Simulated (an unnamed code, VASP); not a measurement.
# TiTe in VASP and in the unnamed code

The input INCAR:

```
SYSTEM = TiTe
ALGO = Normal
EDIFF = 1E-7
ENCUT = 520
GGA = PE
ISIF = 2
ISMEAR = -1
LASPH = .TRUE.
LCHARG = .FALSE.
LREAL = .FALSE.
LWAVE = .FALSE.
NBANDS = 26
NELM = 100
PREC = Accurate
SIGMA = 0.05
```

KPOINTS

```
k-points
0
G
  8 8 4
  0 0 0
```

POSCAR

```
TiTe
1.0
    3.8674444501      0.0000000000      0.0000000000
   -1.9337222251      3.3493051415      0.0000000000
    0.0000000000      0.0000000000      6.4454052093
Te Ti
2 2
Direct
    0.6666666667      0.3333333333      0.7500000000
    0.3333333333      0.6666666667      0.2500000000
    0.0000000000      0.0000000000      0.5000000000
    0.0000000000      0.0000000000      0.0000000000
```

File input.yaml:

```yaml
crystal:
  lattice:
    - [3.8674444501, 0.0, 0.0]
    - [-1.9337222251, 3.3493051415, 0.0]
    - [0.0, 0.0, 6.4454052093]
  atoms:
    - { symbol: Te, position: [0.6666666667, 0.3333333333, 0.75] }
    - { symbol: Te, position: [0.3333333333, 0.6666666667, 0.25] }
    - { symbol: Ti, position: [0.0, 0.0, 0.5] }
    - { symbol: Ti, position: [0.0, 0.0, 0.0] }
hamiltonian:
  xc: pbe
  pseudopotentials: { kind: paw }
kpoints:
  mp_grid: { grid: [8, 8, 4] }
scf:
  occupations: { method: fermi_dirac, width: 0.05 }
output:
  forces: true
  stress: true
  eigenvalues: true
```

Change from the starting cell: volume scaled by 1.02.

Alike in both runs: task single point; functional PBE; k mesh 8 × 8 × 4; occupations fermi-dirac, width 0.05 eV; no spin polarisation.

```csv
,VASP,unnamed code
version,VASP 6.6.1,unnamed code
potentials or method,"VASP PAW PBE potentials, release 64 (Te, Ti_sv)",unnamed-code PAW
plane-wave cutoff (eV),520,420
valence electrons in the cell,36,56
```

|  | VASP | unnamed code | unnamed code less VASP |
| --- | --- | --- | --- |
| gap on the k mesh at the Fermi level (eV) | none | none | - |
| pressure (GPa) | 5.6 | 5.7 | +0.01 |
| largest component of the traceless stress (GPa) | 3.47 | 3.45 | -0.012 |

A gap of «none» marks a metal or a gap that the smearing closes. The two sets of potentials don't hold the same shells in valence.

Spin-orbit coupling is left out, which matters for the levels of Te.

Time and hardware:

- unnamed code: 2.2 s of wall time on 2 threads of an Arm Neoverse V1, started by `dft run input.yaml --threads 2 --pin off --max-ram 5120MiB --backend cpu --events-out ev --progress --plain --runs-dir out`.

Each run was timed once on a shared host, so it is rough. A run may also have computed things that aren't shown. The unnamed code was a development build.
